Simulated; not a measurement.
S vacancy + S interstitial in GdSF, calculated

Computed with a plane-wave PAW code (scalar-relativistic, PAW set soft_2): PBE+U (Gd 6 eV), collinear spin, 420 eV cutoff, k-mesh 2×2×2.

The relaxed host crystal (Kohn–Sham gap 1.04 eV):

```cif
data_structure
_symmetry_space_group_name_H-M 'P 1'
_symmetry_Int_Tables_number 1
_cell_length_a 3.8549
_cell_length_b 3.8549
_cell_length_c 6.9317
_cell_angle_alpha 90.000
_cell_angle_beta 90.000
_cell_angle_gamma 90.000
_cell_volume 103.00
loop_
_atom_site_label
_atom_site_type_symbol
_atom_site_fract_x
_atom_site_fract_y
_atom_site_fract_z
_atom_site_occupancy
Gd1 Gd 0.50000 0.00000 0.23051 1
Gd2 Gd 0.00000 0.50000 0.76949 1
S1 S 0.50000 0.00000 0.64452 1
S2 S 0.00000 0.50000 0.35548 1
F1 F 0.00000 0.00000 0.00000 1
F2 F 0.50000 0.50000 0.00000 1
```

Supercell of 24 atoms, rows of the matrix [[-2,0,0],[0,-2,0],[1,1,1]] times the cell vectors; S vacancy at (0.500, 0.000, 0.645); S interstitial at (1.000, 1.000, 0.500) in fractions of the cell above. Atoms are relaxed at the host's cell, from a start shaken by 0.04 Å near the defect.

Distances from the empty S site (Å), by shell of the perfect crystal:

| shell | perfect crystal | relaxed, charge 0 |
| --- | --- | --- |
| 5 Gd | 2.86 | 2.78 (2.68 to 3.09) |
| 4 F | 3.13 | 3.13 (3.04 to 3.22) |

The largest move of an atom from its ideal place is 1.2 Å, so the cell rearranged and didn't merely relax.

| charge | moment of the cell (μB) | gap of the cell on the mesh (eV) | carriers |
| --- | --- | --- | --- |
| 0 | 56.50 | 0.00 | in a band of the host or near its edge |

On this mesh the host's own supercell has a gap of 1.03 eV.

Q: What do these numbers say about the valence and the carriers?

A: At charge 0 a carrier lies in a band of the host or at its edge (levels aligned by the semicore states), so it isn't shown to be bound to the defect (semilocal functionals spread carriers too far and can miss a bound one), and no level is taken from that state. At charge 0 the unpaired electrons sit on atoms with moments (μB): 8 Gd of 6.91.

No formation energy is given, since the neutral cell holds a carrier in a band.

Relaxed cell at charge 0:

```
GdSF V_S+S_i charge 0
1.0
    -7.7097    0.0000    0.0000
     0.0000   -7.7097    0.0000
     3.8549    3.8549    6.9317
Gd S F
8 8 8
Direct
  0.3600 0.5986 0.1970
  0.3821 0.1207 0.2411
  0.8781 0.6167 0.2331
  0.8844 0.1230 0.2457
  0.4138 0.6579 0.7752
  0.4137 0.1176 0.7752
  0.8845 0.6579 0.7752
  0.8845 0.1176 0.7752
  0.5845 0.3231 0.6459
  0.0822 0.8208 0.6413
  0.9363 0.3054 0.6105
  0.6706 0.4427 0.3489
  0.6706 0.9066 0.3489
  0.2014 0.4426 0.3489
  0.2014 0.9066 0.3489
  0.1972 0.3054 0.6105
  0.9903 0.4975 0.9947
  0.0232 0.0036 0.0069
  0.5274 0.4974 0.9946
  0.5067 0.0036 0.0069
  0.2465 0.2461 0.9699
  0.2465 0.7241 0.9699
  0.7618 0.2304 0.0005
  0.7618 0.7704 0.0005
```

Caveats: bands were filled unevenly over the k points at some point of the run; open f or d shells may hold a state above the lowest; semilocal functionals make gaps too small, which shifts levels too; small supercell, so energies and levels can be off by tenths of an eV; one random start near the defect, so other minima are possible.

Cost: 4 of the runs behind this (inputs of 6 to 24 atoms) took 8 s to 3.9 min of wall time each, on 8 threads of Arm Neoverse V2. Of these: PBE+U single point (24 atoms), 17 s; PBE+U cell relaxation (6 atoms), 26 s; PBE+U relaxation (24 atoms), 3.9 min. Launch command: `dft run input.yaml --threads 8 --pin off --max-ram 14336MiB --backend cpu --events-out ev --progress --plain --runs-dir out`. The times give a sense of scale, and aren't a controlled comparison. The machines were shared, so the times are rough. The program was a development build.
